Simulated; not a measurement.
**SnPd3 under compression and expansion**

```cif
data_structure
_symmetry_space_group_name_H-M 'Pm-3m'
_symmetry_Int_Tables_number 221
_cell_length_a 3.9670
_cell_length_b 3.9670
_cell_length_c 3.9670
_cell_angle_alpha 90.000
_cell_angle_beta 90.000
_cell_angle_gamma 90.000
_cell_volume 62.43
loop_
_atom_site_label
_atom_site_type_symbol
_atom_site_symmetry_multiplicity
_atom_site_Wyckoff_symbol
_atom_site_fract_x
_atom_site_fract_y
_atom_site_fract_z
_atom_site_occupancy
Sn1 Sn 1 a 0.00000 0.00000 0.00000 1
Pd1 Pd 3 c 0.50000 0.50000 0.00000 1
```

The runs use the primitive cell with vectors (3.967, 0.000, 0.000), (0.000, 3.967, 0.000), (0.000, 0.000, 3.967) Å, to which the k mesh refers.

The cell is COD entry 9004160, as deposited and not checked against the literature; nothing was relaxed.

Spin polarisation is left out, and whether a magnetic state lies lower isn't shown here.

Spin–orbit coupling is left out, though it moves levels of the heavy atoms by tenths of an eV or more.

Methods: DFT, PBEsol, all-electron LAPW, scalar-relativistic; DFT, PBEsol, PAW with the program's default frozen-core files, scalar-relativistic.

For LAPW: a Γ-centred 8×8×8 k mesh, Fermi–Dirac smearing of 0.05 eV, basis error target 1 meV/atom, no spin polarisation. PAW takes a cutoff of 420 eV at this cell (files made with PBE, cores remade for this functional). The runs share mesh, smearing and spin set-up. Plane-wave (PAW) pressures include the program's estimate of the Pulay term.

The cell above is scaled evenly, with fractional coordinates and shape held.

```
V/V(cell)  V (Å³/atom)  P, LAPW (GPa)  P, PAW (GPa)  free energy over the lowest listed, PAW (meV/atom)
   0.9400       14.671              ?             ?                                                   ?
   0.9800       15.295           4.87          4.91                                                 5.7
   1.0000       15.607           0.94          0.99                                                 0.1
   1.0100       15.763          -0.84         -0.80                                                 0.0
   1.0400       16.232          -5.56         -5.52                                                 9.4
```

(1) Fill in the row V/V(cell) = 0.9400.

(2) What do Birch–Murnaghan fits to the pressures give?

## Answers

(1) P, LAPW (GPa) = 14.33, P, PAW (GPa) = 14.39, free energy over the lowest listed, PAW (meV/atom) = 42.6.

(2) LAPW: V0 = 15.69 Å³/atom, B0 = 179 GPa, B0′ = 5.3; PAW: V0 = 15.69 Å³/atom, B0 = 179 GPa, B0′ = 5.3.

Run times: 10 timed runs behind this (inputs of 4 atoms) took 6.3 s to 1.8 min of wall time each (median 50 s), on one thread of Arm Neoverse V1. Launch command: `dft run input.yaml --threads 1 --pin off --max-ram 4096MiB --backend cpu --events-out ev --progress --plain --runs-dir out`. The hosts were shared with other jobs. The program was a development build.
